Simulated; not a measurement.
Input and command of a calculation (plane waves; scalar-relativistic PAW potentials unless the input names others):

```yaml
crystal:
  lattice:
    - [5.004207, -0.104935, -0.080307]
    - [-0.139649, 5.810136, 0.636167]
    - [-0.093906, 0.625811, 5.783638]
  atoms:
    - { symbol: Px, position: [0.6035348209, 0.4601725613, 0.6611618344] }
    - { symbol: P, position: [0.0048402392, 0.0502530076, 0.4148473994] }
    - { symbol: P, position: [0.4879693839, 0.8333957176, 0.6372608291] }
    - { symbol: P, position: [0.2755141822, 0.244532875, 0.8866302741] }
    - { symbol: P, position: [0.9494845764, 0.4837847176, 0.9260003395] }
    - { symbol: P, position: [0.8011932611, 0.829694953, 0.1842162459] }
    - { symbol: Pt, position: [0.7960346094, 0.4170237085, 0.3143206628] }
    - { symbol: Pt, position: [0.413204639, 0.021112682, 0.2436368804] }
    - { symbol: Pt, position: [0.0915904116, 0.8803232973, 0.8310959993] }
basis:
  ecutwfc: 420
kpoints:
  mp_grid: { grid: [7, 6, 6] }
hamiltonian:
  xc: pbe
scf:
  occupations: { method: gaussian, width: 0.1 }
  max_iter: 80
output:
  forces: true
  eigenvalues: true
  stress: true
```

```bash
dft run input.yaml --threads 2 --pin off --max-ram 4096MiB --backend cpu --events-out ev --progress --plain --runs-dir out
```

Problem. What will the program do with this input?

Solution. The program refuses it, because of an unknown element (crystal.atoms[0].symbol: "P" → "Px"). With the sound run's settings it is accepted.

Abridged log:
```
Error: YAML parse error: error: line 7 column 17: `Px` is not an element symbol (H … Og, case-exact)
 --> <input>:7:17
  |
5 |     - [-0.093906, 0.625811, 5.783638]
6 |   atoms:
7 |     - { symbol: Px, position: [0.6035348209, 0.4601725613, 0.6611618344] }
  |                 ^ `Px` is not an element symbol (H … Og, case-exact)
8 |     - { symbol: P, position: [0.0048402392, 0.0502530076, 0.4148473994] }
9 |     - { symbol: P, position: [0.4879693839, 0.8333957176, 0.6372608291] }
  |
```